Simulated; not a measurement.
Straining ZrH

All numbers below come from DFT PBEsol, scalar-relativistic, plane waves, PAW. (420 eV cutoff, 16×16×10 k-mesh, Gaussian smearing of 0.10 eV, no spin polarisation)

Reference structure (relaxed):

```yaml
crystal:
  lattice:
    - [3.19028, 0.00000, 0.00000]
    - [0.00000, 3.19028, 0.00000]
    - [0.00000, 0.00000, 4.99051]
  atoms:
    - { symbol: Zr, position: [0.00000, 0.50000, 0.00000] }
    - { symbol: Zr, position: [0.50000, 0.00000, 0.50000] }
    - { symbol: H, position: [0.00000, 0.00000, 0.75000] }
    - { symbol: H, position: [0.00000, 0.00000, 0.25000] }
```

Deformation: shear that moves c along a by the strain times its height over the a-b plane, the cell held and the atoms relaxed, all within the symmetry that the strain leaves. Energies are extrapolated to zero smearing. Stress is positive in compression, on the Cartesian axes of the cell above.

| strain (%) | ΔE (meV/atom) | a (Å) | b (Å) | c (Å) | σxx (GPa) | σyy (GPa) | σzz (GPa) | σyz (GPa) | σxz (GPa) | σxy (GPa) |
| --- | --- | --- | --- | --- | --- | --- | --- | --- | --- | --- |
| +0.0 | 0.0 | 3.190 | 3.190 | 4.991 | 0.06 | 0.06 | 0.06 | 0.00 | 0.00 | 0.00 |
| +1.0 | 0.2 | 3.190 | 3.190 | 4.991 | 0.07 | 0.05 | 0.06 | 0.00 | -0.50 | 0.00 |
| +2.0 | ? | 3.190 | 3.190 | 4.992 | ? | ? | ? | ? | ? | ? |
| +3.0 | 1.8 | 3.190 | 3.190 | 4.993 | 0.08 | -0.06 | 0.13 | 0.00 | -1.45 | 0.00 |
| +4.0 | 3.2 | 3.190 | 3.190 | 4.995 | 0.09 | -0.15 | 0.18 | 0.00 | -1.90 | 0.00 |
| +6.0 | ? | 3.190 | 3.190 | 4.999 | ? | ? | ? | ? | ? | ? |

Question: Fill in the row at +2.0 %.

Answer: ΔE 0.8 meV/atom; σxx 0.07 GPa; σyy 0.01 GPa; σzz 0.09 GPa; σyz 0.00 GPa; σxz -0.98 GPa; σxy 0.00 GPa.

Question: Fill in the row at +6.0 %.

Answer: ΔE 6.9 meV/atom; σxx 0.12 GPa; σyy -0.38 GPa; σzz 0.30 GPa; σyz 0.00 GPa; σxz -2.76 GPa; σxy 0.00 GPa.

Cost: 6 runs of about 8.9 core-minutes in all, on Arm Neoverse V1 (shared hosts).